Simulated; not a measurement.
**A point defect in K2S: K vacancy**

What does a K vacancy cost in K2S, and how do its neighbours move? It is set in a cell of 48 host atoms, in the charges 0, -1.

Computed with an electronic-structure code (DFT PBE, scalar-relativistic, plane waves, PAW, unless a step's input says otherwise).

4 further runs of the same task are left out: 4 set aside as unsound or not needed.

### 1 The system as given

It takes space group Fm-3m (No. 225, cubic). The conventional cell has a = 7.462 Å, b = 7.462 Å, c = 7.462 Å, α = 90.00°, β = 90.00°, γ = 90.00°. K (site symmetry -43m) is surrounded by 4 S at 3.23 Å. S (site symmetry m-3m) has 8 K at 3.23 Å as nearest neighbours.

Coordinates:

```
K S
1.0
     0.00000    3.73104    3.73104
     3.73104    0.00000    3.73104
     3.73104    3.73104    0.00000
K S
2 1
Cartesian
  5.5966 5.5966 5.5966
  1.8655 1.8655 1.8655
  0.0000 0.0000 0.0000
```

It goes back to an entry of the Materials Project.

This cell was relaxed beforehand with the same method: volume 34.63 Å³/atom, gap on the mesh 2.32 eV.

The host's static dielectric tensor, from an earlier linear-response run, has a mean of 6.38.

The perfect supercell (rows 1 1 1; 1 -3 1; 1 1 -3 in vectors of this cell) comes from an earlier run at this level (48 atoms, E(σ→0) -63693.7518 eV, gap 2.75 eV on its own mesh).

### 2 Making the defect

The atom at (0.750, 0.000, 0.000) of the supercell is taken out. The other atoms start on their ideal sites. Its neighbours are 4 S at 3.23 Å, 6 K at 3.73 Å.

### 3 Charge state 0

The input, input.yaml:

```yaml
crystal:
  lattice:
    - [7.4620771295, 7.4620771295, 7.4620771295]
    - [-7.4620771295, 7.4620771295, -7.4620771295]
    - [-7.4620771295, -7.4620771295, 7.4620771295]
  atoms:
    - { symbol: K, position: [0.75, 0.75, 0.25] }
    - { symbol: K, position: [0.0, 0.75, 0.0] }
    - { symbol: K, position: [0.75, 0.5, 0.5] }
    - { symbol: K, position: [0.0, 0.5, 0.25] }
    - { symbol: K, position: [0.25, 0.5, 0.0] }
    - { symbol: K, position: [0.75, 0.25, 0.75] }
    - { symbol: K, position: [0.0, 0.25, 0.5] }
    - { symbol: K, position: [0.25, 0.25, 0.25] }
    - { symbol: K, position: [0.5, 0.25, 0.0] }
    - { symbol: K, position: [0.0, 0.0, 0.75] }
    - { symbol: K, position: [0.25, 0.0, 0.5] }
    - { symbol: K, position: [0.5, 0.0, 0.25] }
    - { symbol: K, position: [0.25, 0.75, 0.75] }
    - { symbol: K, position: [0.5, 0.75, 0.5] }
    - { symbol: K, position: [0.5, 0.5, 0.75] }
    - { symbol: K, position: [0.25, 0.0, 0.0] }
    - { symbol: K, position: [0.25, 0.75, 0.25] }
    - { symbol: K, position: [0.5, 0.75, 0.0], spin: 0.1 }
    - { symbol: K, position: [0.25, 0.5, 0.5] }
    - { symbol: K, position: [0.5, 0.5, 0.25] }
    - { symbol: K, position: [0.75, 0.5, 0.0] }
    - { symbol: K, position: [0.25, 0.25, 0.75] }
    - { symbol: K, position: [0.5, 0.25, 0.5] }
    - { symbol: K, position: [0.75, 0.25, 0.25], spin: 0.1 }
    - { symbol: K, position: [0.0, 0.25, 0.0], spin: 0.1 }
    - { symbol: K, position: [0.5, 0.0, 0.75], spin: 0.1 }
    - { symbol: K, position: [0.75, 0.0, 0.5] }
    - { symbol: K, position: [0.0, 0.0, 0.25], spin: 0.1 }
    - { symbol: K, position: [0.75, 0.75, 0.75], spin: 0.1 }
    - { symbol: K, position: [0.0, 0.75, 0.5] }
    - { symbol: K, position: [0.0, 0.5, 0.75] }
    - { symbol: S, position: [0.5, 0.75, 0.75], spin: 0.1 }
    - { symbol: S, position: [0.5, 0.5, 0.0] }
    - { symbol: S, position: [0.75, 0.5, 0.75] }
    - { symbol: S, position: [0.5, 0.25, 0.25] }
    - { symbol: S, position: [0.75, 0.25, 0.0], spin: 0.1 }
    - { symbol: S, position: [0.0, 0.25, 0.75] }
    - { symbol: S, position: [0.5, 0.0, 0.5] }
    - { symbol: S, position: [0.75, 0.0, 0.25], spin: 0.1 }
    - { symbol: S, position: [0.0, 0.0, 0.0], spin: 0.1 }
    - { symbol: S, position: [0.25, 0.0, 0.75] }
    - { symbol: S, position: [0.75, 0.75, 0.5] }
    - { symbol: S, position: [0.0, 0.75, 0.25] }
    - { symbol: S, position: [0.25, 0.75, 0.0] }
    - { symbol: S, position: [0.0, 0.5, 0.5] }
    - { symbol: S, position: [0.25, 0.5, 0.25] }
    - { symbol: S, position: [0.25, 0.25, 0.5] }
  host:
    lattice:
      - [0.0, 3.7310385647, 3.7310385647]
      - [3.7310385647, 0.0, 3.7310385647]
      - [3.7310385647, 3.7310385647, 0.0]
    atoms:
      - { symbol: K, position: [0.75, 0.75, 0.75] }
      - { symbol: K, position: [0.25, 0.25, 0.25] }
      - { symbol: S, position: [0.0, 0.0, 0.0] }
basis:
  ecutwfc: 420
  xc_grid: 2
kpoints:
  mp_grid: { grid: [2, 2, 2], shift: [0.5, 0.5, 0.5] }
hamiltonian:
  xc: pbe
scf:
  occupations: { method: gaussian, width: 0.01 }
output:
  forces: true
  stress: false
  eigenvalues: true
  populations: true
  charged_corrections:
    defect_position: [0.75, 0.0, 0.0]
    epsilon: [[6.3831, 0.0, 0.0], [0.0, 6.3831, 0.0], [0.0, 0.0, 6.3831]]
  write_density: true
  write_potential: true
  elf: true
  volumetric_format: npy
magnetization:
  spin_polarized: true
relax:
  adjacent_minimum: "off"
  f_tol: 0.025
  max_steps: 45
```

Command:

```sh
$ dft run input.yaml --threads 4 --pin off --max-ram 6144MiB --backend cpu --events-out ev --progress --plain --runs-dir out
```

Standard output, cut to the lines that bear on the results:

```text
Warning: RAYON_NUM_THREADS=4 ignored (pool sized by the plan → 4); use --threads N
[...]
Pseudopotentials: kind: paw
Pseudopotential: K, paw, valence charge 9, recommended cutoff 420 eV (normal), K.paw
Pseudopotential: S, paw, valence charge 6, recommended cutoff 420 eV (normal), S.paw
Functional definition: PBE
[...]
Crystal: 47 atoms, lattice volume = 1662.031 Å³
Basis set: ecut = 420 eV, 32421 PW (Γ), exchange–correlation on 180×180×180 points (8 copies of the dense FFT grid, shifted against one another)
Bands: 235, of which v1, the nominal top of the filled ones, is band 188 counted from 1 (187 counted from 0)
Symmetry: 24 space group operations
Space group: I-43m (ITA 217), of the structure as read, at distance tolerance 1.2e-4 Å
[...]
spin-set hold released at iteration 7 (site moments contracting): the magnetisation degrees of freedom join the quasi-Newton model from the next iteration; the mixer history was flushed
[...]
relax step   1: F+E_penalty+E_count = -62153.01773448 eV  Δ(F+E_penalty+E_count) = +0.000e0 eV  max|allowed force component| = 2.955e-1 eV/Å  Δτ_max = 0.0000 Å  (11 SCF iters, dr2 threshold 1.56e-5 eV, accepted)
[...]
relax step   2: F+E_penalty+E_count = -62153.33134783 eV  Δ(F+E_penalty+E_count) = -3.136e-1 eV  max|allowed force component| = 1.160e-1 eV/Å  Δτ_max = 0.1943 Å  (9 SCF iters, dr2 threshold 5.46e-6 eV, accepted)
[...]
SCF iter   7: F=—  HF=-62153.374730 eV  |F-HF|=—  |Δ(HF+E_count)|=   5.39e-5  Δρ=6.14e-5 (↑1.23e-5 ↓6.14e-5)  dr2=2.03e-4  dr2_m=1.86e-5  M=1.000 μB ∫|m|=1.056 μB  β_m=0.56  ethr=3.06e-7  ⟨swp⟩=2.0  Hψ=910  notcnv=0  defer=164
```

### 4 More of the same log: K vacancy (site c), charge +0, atoms relaxed at the host's cell

The log, continued, cut to the lines that bear on the results:

```text
SCF iter   8: F=—  HF=-62153.375944 eV  |F-HF|=—  |Δ(HF+E_count)|=   1.21e-3  Δρ=1.97e-5 (↑5.86e-6 ↓1.97e-5)  dr2=1.73e-5  dr2_m=2.26e-6  M=1.000 μB ∫|m|=1.056 μB  β_m=0.59  ethr=5.40e-8  ⟨swp⟩=1.5  Hψ=931  notcnv=0  defer=164
[...]
relax step   3: F+E_penalty+E_count = -62153.37594444 eV  Δ(F+E_penalty+E_count) = -4.460e-2 eV  max|allowed force component| = 3.352e-2 eV/Å  Δτ_max = 0.0801 Å  (11 SCF iters, dr2 threshold 8.42e-7 eV, accepted)
[...]
  atom   1  K     -0.00190902    -0.00317678     0.00317678
  atom   2  K      0.00317678     0.00190902     0.00317678
  atom   3  K      0.00000000     0.00000000     0.00000000
  atom   4  K     -0.00317678     0.00317678    -0.00190902
  atom   5  K      0.00000000     0.00000000    -0.00000000
  atom   6  K     -0.00190902     0.00317678    -0.00317678
  atom   7  K     -0.00317678    -0.00190902     0.00317678
  atom   8  K      0.00190902     0.00317678     0.00317678
[...]
--- Band table (eV) ---
[...]
```

### 5 The output, continued: K vacancy (site c), charge +0, atoms relaxed at the host's cell

Output, continued, cut to the lines that bear on the results:

```text
[...]
--- Relaxed structure (4 steps of the walk, 4 accepted, 0 SCFs on fresh bases) ---
  F+E_penalty+E_count = -62153.38219754 eV   max|allowed force component| = 1.025e-2 eV/Å
  atoms:
    - { symbol: K, position: [0.75, 0.7511291110548609, 0.25506031547019437] }
    - { symbol: K, position: [0.005060315470194421, 0.751129111054861, 0.0] }
    - { symbol: K, position: [0.75, 0.5, 0.5] }
[...]
    34      S      7.2275     0.0333
    35      S      7.1710     0.1570
    36      S      7.2275     0.0333
    37      S      7.2275     0.0333
    38      S      7.1710     0.1570
    39      S      7.1710     0.1570
    40      S      7.2275     0.0333
    41      S      7.2275     0.0333
    42      S      7.2275     0.0333
    43      S      7.2275     0.0333
    44      S      7.2275     0.0333
    45      S      7.2275     0.0333
    46      S      7.2275     0.0333
  spilling = 0.006278 (of n_electrons = 375.000000)
```

It took 7.6 min on 4 threads of Arm Neoverse V1, shared host; peak memory 4.3 GiB.

The steps of the relaxation:

```csv
step,energy from step 1 (eV/cell),largest force component (eV/Å)
1,0.0000,0.2955
2,-0.3136,0.1160
3,-0.3582,0.0335
4,-0.3645,0.0102
```

Step 1 is the start.

The largest move, 0.23 Å, is shared by several atoms, K26 among them.

Total moment 1.00 μB. The largest moments inside atomic spheres (μB): S32 (0.12), S39 (0.12), S40 (0.12), S36 (0.12).

The maps below use the cell's axes, with the origin moved to put the defect at the centre.

Density in a lattice plane of the grid's cell (edges 12.92 and 12.92 Å, at 0.492 of the third edge), which holds K and S.

Ten even steps from '0' (0.00 e/Å³) to '9' (4.19 e/Å³):
```
720002210003410000000004
000000000000000000000000
000000000000000000000000
000000340001221000110000
000005971002021006940000
000004510002210028820000
000000000000000001000000
000000000000000000000000
231000000000000000121000
992000000000000001112003
730000000000000001220003
000000000000000000000000
000000000000000000000000
221000472000000000331000
021003992000000004981002
220001410000000004720002
000000000000000000000000
000000000000000000000000
330001221001540000000000
971002021006970000000005
```
Columns run along the first of these edges and rows up along the second, over one cell in 24 and 20 even steps from the bottom left corner. Atoms in the plane (fractional): K at (0.76, 0.24), K at (0.00, 0.99), K at (0.25, 0.75), K at (0.01, 0.49), K at (0.27, 0.26), K at (0.50, 0.00), K at (0.74, 0.73), S at (0.25, 1.00), S at (0.50, 0.76), S at (0.77, 0.49), S at (0.01, 0.24).

ELF in the same plane.

Ten even steps from '0' (0.00) to '9' (0.88):
```
991499898059970000000079
510689852001113420000015
001431011015898720000000
000006997079789705982000
000069696198079259895000
000069991499996099991000
000014400588861068501320
021000000244310000388730
998100000000000148999813
789100000000000489219719
994000000000001589799229
300210000000001589984003
588720364000000242010002
999705999300000004997059
059519789200000049797089
798119992000000059991399
973001001310000015510689
010014788610341000001442
996069999607998000000005
696198069339698000000069
```
Columns run along the first of these edges and rows up along the second, over one cell in 24 and 20 even steps from the bottom left corner. Atoms in the plane (fractional): K at (0.76, 0.24), K at (0.00, 0.99), K at (0.25, 0.75), K at (0.01, 0.49), K at (0.27, 0.26), K at (0.50, 0.00), K at (0.74, 0.73), S at (0.25, 1.00), S at (0.50, 0.76), S at (0.77, 0.49), S at (0.01, 0.24).

Both are smooth fields of the valence electrons: close to the nuclei they are not physical.

Spin density (up less down) in a lattice plane of the grid's cell (edges 12.92 and 12.92 Å, at 0.492 of the third edge), which holds K and S.

Values in e/Å³, 12 rows by 12 columns:
```
0.00 0.00 0.00 0.00 0.00 0.00 0.00 0.00 0.00 0.00 0.00 0.00
0.00 0.00 0.00 0.00 0.00 0.00 0.04 0.01 0.00 0.00 0.00 0.00
0.00 0.00 0.00 0.00 0.00 0.00 0.00 0.00 0.00 0.00 0.00 0.00
0.00 0.00 0.00 0.00 0.00 0.00 0.02 0.00 0.00 0.00 0.00 0.00
0.00 0.00 0.00 0.00 0.00 0.00 0.00 0.00 0.00 0.00 0.00 0.00
0.00 0.00 0.00 0.00 0.00 0.00 0.00 0.00 0.01 0.03 0.06 0.00
0.00 0.00 0.00 0.00 0.00 0.00 0.00 0.00 0.01 0.00 0.01 0.00
0.00 0.00 0.00 0.00 0.00 0.00 0.00 0.00 0.00 0.00 0.00 0.00
0.00 0.00 0.00 0.00 0.00 0.00 0.00 0.00 0.00 0.00 0.00 0.00
0.01 0.00 0.00 0.00 0.00 0.00 0.00 0.00 0.00 0.00 0.00 0.00
0.00 0.00 0.00 0.00 0.00 0.00 0.00 0.00 0.00 0.00 0.00 0.00
0.00 0.00 0.00 0.00 0.00 0.00 0.00 0.00 0.00 0.00 0.00 0.00
```
Columns run along the first of these edges and rows up along the second, over one cell in 12 and 12 even steps from the bottom left corner. Atoms in the plane (fractional): K at (0.76, 0.24), K at (0.00, 0.99), K at (0.25, 0.75), K at (0.01, 0.49), K at (0.27, 0.26), K at (0.50, 0.00), K at (0.74, 0.73), S at (0.25, 1.00), S at (0.50, 0.76), S at (0.77, 0.49), S at (0.01, 0.24).

Outside the cores ELF peaks at 0.88 in the shell around S, 0.9 Å from S.

(Continued in part 2 of 4.)
